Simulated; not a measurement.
Runs of the program on InTe. Symmetry: Fm-3m, No. 225, cubic system. The conventional cell has a = 6.160 Å, b = 6.160 Å, c = 6.160 Å, α = 90.00°, β = 90.00°, γ = 90.00°. Te (site symmetry m-3m) has 6 In at 3.08 Å as nearest neighbours. In (site symmetry m-3m) has 6 Te at 3.08 Å as nearest neighbours.

| task | level | spin | cell | k mesh | points for each segment of the path | mesh quality | gap on the mesh (eV) | pressure (GPa) | relaxed volume (Å³/atom) |
| --- | --- | --- | --- | --- | --- | --- | --- | --- | --- |
| relaxation of cell and atoms | LDA | off | relaxed | 8 × 8 × 8 | - | not flagged | - | 0.0 | 28.46 |
| band structure | PBEsol | off | as given | 8 × 8 × 8 | 14 | not flagged | none | (a) | - |
| relaxation of cell and atoms | PBEsol | off | relaxed | 8 × 8 × 8 | - | not flagged | - | 0.0 | 29.31 |
| band structure | LDA | off | as given | 8 × 8 × 8 | 14 | not flagged | none | -1.3 | - |
| relaxation of cell and atoms | PBEsol0 | off | relaxed | 4 × 4 × 4 | - | coarse | none | 0.0 | 28.58 |
| band structure | LDA | SOC, no magnetisation | as given | 6 × 6 × 6 | 14 | not flagged | none | -1.3 | - |

Alike in all rows: potentials or basis built-in PAW; cutoff (eV) 420; smearing fermi-dirac 0.05 eV.

Q: Fill in the values left out.

A: (a) 0.1.

Caveats: some runs use coarse meshes; the PAW data sets come from PBE, with cores solved anew for the run's functional, which leaves a small shift of forces and pressure; the plane-wave basis is chosen anew once the cell has moved, so the energies of steps on either side of that aren't comparable (some runs); spin-orbit coupling is left out, which moves the levels of the heavy elements (some runs).

A k mesh can miss the band edges, and rows without SOC leave out spin-orbit coupling on In, Te.

A gap of «none» marks a metal or a gap under the smearing width.

Runs at the PBE level aren't shown here.

Wall-clock times with 2 atoms in the input: PBEsol band structure, 2.7 s; PBEsol cell relaxation, 3.2 s; LDA cell relaxation, 3.2 s; LDA band structure, 3.6 s; LDA band structure with spin-orbit coupling, 21 s; PBEsol0 cell relaxation, 68 s. They ran on 2 threads of Arm Neoverse N1 or Arm Neoverse V1. Launch command: `dft run input.yaml --threads 2 --pin off --max-ram 5632MiB --backend cpu --events-out ev --progress --plain --runs-dir out`. Each time covers all that its run computed. The hosts were shared, so the times are rough. The program was a development build.
